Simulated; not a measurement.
Space group Pnma (No. 62). a = 6.897 Å, b = 3.795 Å, c = 5.248 Å, α = 90.00°, β = 90.00°, γ = 90.00°
| atom | site | symmetry | x | y | z |
| --- | --- | --- | --- | --- | --- |
| Hf | 4c | .m. | 0.1757 | 0.2500 | 0.1264 |
| Si | 4c | .m. | 0.0431 | 0.2500 | 0.6401 |

Equation of state of this HfSi structure (not necessarily the ground state), with shape and atoms relaxed at each volume where symmetry leaves them free. It has no gap at any of these volumes. These are results of DFT PBE, scalar-relativistic, plane waves, PAW, not measurements.

Cutoff 420 eV; k points 6×10×8 on the computed 8-atom cell (Γ-centred); Gaussian smearing, width 0.10 eV; no spin polarisation.

```tsv
V (Å³/atom)	E − E(largest V) (meV/atom)	P (GPa)
15.109	75.29	24.79
15.624	8.34	17.08
16.139	-35.66	10.48
16.654	-60.02	4.84
17.169	-67.57	0.00
17.684	-60.73	-4.13
18.199	-41.59	-7.67
18.886	0.00	-11.58
```

Question: Fit a third-order Birch–Murnaghan equation to E(V).

Answer: V0 = 17.17 Å³/atom, B0 = 149 GPa, B0' = 4.2.

Spin-orbit coupling is left out, which matters for the bands of heavy elements.

Wall times with 8 atoms in the input, where recorded: PBE fixed-volume relaxation (7 runs), 1.7 to 2.2 min each; PBE cell relaxation, 2 min. They ran on 2 threads of Intel Xeon Platinum 8488C (Sapphire Rapids). This isn't a like-for-like benchmark. The hosts were shared, so the times are rough. The program was a development build.
